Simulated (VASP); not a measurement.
Runs of VASP 6.6.1 on Ca3PbO. It takes space group Pm-3m (No. 221, cubic). The conventional cell has a = 4.847 Å, b = 4.847 Å, c = 4.847 Å, α = 90.00°, β = 90.00°, γ = 90.00°. Pb (site symmetry m-3m) has 12 Ca at 3.43 Å as nearest neighbours. Ca (site symmetry 4/mmm) is surrounded by 2 O at 2.42 Å. Around O (site symmetry m-3m) lie 6 Ca at 2.42 Å. 

```tsv
task	level	smearing	further INCAR settings	pressure (GPa)
band structure	revTPSS	fermi-dirac 0.05 eV	ALGO = Normal; EDIFF = 1e-06	0.3
band structure	MS2	fermi-dirac 0.05 eV	ALGO = Normal; EDIFF = 1e-07	0.4
band structure	TPSS	fermi-dirac 0.05 eV	ALGO = Normal; EDIFF = 1e-06	0.5
single point	PBE	gaussian 0.012 eV	ALGO = Fast; EDIFF = 1e-06; NBANDS = 33	(a)
```

Alike in all rows: potentials or basis VASP PAW PBE potentials, release 64 (Pb_d, Ca_sv, O); no spin polarisation; cell as given; k mesh 6 × 6 × 6; cutoff (eV) 520.

Q: Fill in the values left out.

A: (a) 1.0.

Caveats: the PAW data sets were made with another functional, which shifts forces and pressure a little (some runs).

Wall time of the runs with 5 atoms in the input: PBE single point, 78 s; TPSS band structure, 8.7 min; revTPSS band structure, 8.9 min; MS2 band structure, 11 min. They ran on one MPI rank of AMD EPYC 9R45 (Zen 5). The times give a sense of scale, and aren't a controlled comparison. The hosts were shared, so the times are rough.
